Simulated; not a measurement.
## Epitaxial strain in Al₃Ru₂: moduli and critical thickness

Method: DFT PBEsol, scalar-relativistic, plane waves, PAW. Settings: 420 eV cutoff, 12×12×4 k-mesh, Gaussian smearing of 0.10 eV, no spin polarisation.

Starting point, cell and atoms relaxed:

```
CELL_PARAMETERS angstrom
3.07336 0.00000 0.00000
0.00000 3.07336 0.00000
0.00000 0.00000 14.25166
ATOMIC_POSITIONS crystal
Al 0.00000 0.00000 0.00000
Al 0.50000 0.50000 0.30626
Al 0.00000 0.00000 0.19374
Al 0.50000 0.50000 0.50000
Al 0.00000 0.00000 0.80626
Al 0.50000 0.50000 0.69374
Ru 0.50000 0.50000 0.10566
Ru 0.00000 0.00000 0.39434
Ru 0.00000 0.00000 0.60566
Ru 0.50000 0.50000 0.89434
```

The a-b plane is strained alike in both directions, as on a substrate, while c and the atoms relax within the symmetry that the strain leaves. Stress is positive in compression; energies are free energies at the smearing used, per atom. In a metal the modulus and the response of c depend on the k mesh and the smearing, and in simple metals such as Al they can be off by tens of per cent.

```tsv
strain (%)	c (Å)	σ in plane (GPa)	ΔE (meV/atom)
-4.5	14.9636	16.86	62.63
-3.0	14.6880	11.12	27.38
-1.5	14.4533	5.44	6.51
+0.0	14.2517	-0.07	0.00
+1.5	14.0980	-5.49	7.23
+3.0	13.9569	-10.30	27.37
+4.5	13.8327	-14.59	59.21
```

Question: Get the biaxial modulus twice, from the stresses and from the energies of the innermost pair.

Answer: From stress: M = −Δσ/Δε = (5.44 − (-5.49)) / 0.030 = 364 GPa. Two in-plane directions each store σε/2, so the energy density is Mε²: M = (mean ΔE)/(V ε²) = 6.87 meV / (13.461 Å³ × 0.015²) × 0.16022 GPa Å³/meV = 364 GPa. The two agree.

Question: How well does Mε², with M from the stresses, predict the outermost points?

Answer: 62.0 meV predicted against 62.6 computed at -4.5 %; 62.0 meV predicted against 59.2 computed at +4.5 %. The departures hold terms beyond second order and the noise of the energies.

Question: How does c respond, and up to what thickness can a film with 1 % or 2 % misfit stay coherent on a thick substrate?

Answer: c answers with ε_c = −0.83 ε. In an isotropic solid that ratio is 2ν/(1 − ν), so ν = r/(2 + r) = 0.29. A film of thickness h stores Mε²h per area, 36.4 mJ/m² per nm at 1 %. The Matthews–Blakeslee balance for pure edge misfit dislocations, h = b/(8πf(1 + ν)) × (ln(h/b) + 1), with b taken as the in-plane vector a = 3.07 Å, solved by iteration, gives 3.1 nm at f = 1 % and 1.1 nm at 2 %. This is an isotropic estimate in which the moduli cancel; the real Burgers vector, glide system, anisotropy and slow kinetics can shift it by a factor of a few, mostly upward.

Wall times with 10 atoms in the input, where recorded: PBEsol single point, 13 s on one thread of Intel Xeon 6975P-C (Granite Rapids); PBEsol cell relaxation (6 runs), 2.9 to 3.4 min each on one thread of Intel Xeon Platinum 8488C (Sapphire Rapids). Launch command: `dft run input.yaml --threads 1 --pin off --max-ram 2560MiB --backend cpu --events-out ev --progress --plain --runs-dir out`. This isn't a like-for-like benchmark. The hosts were shared with other jobs. The program was a development build.
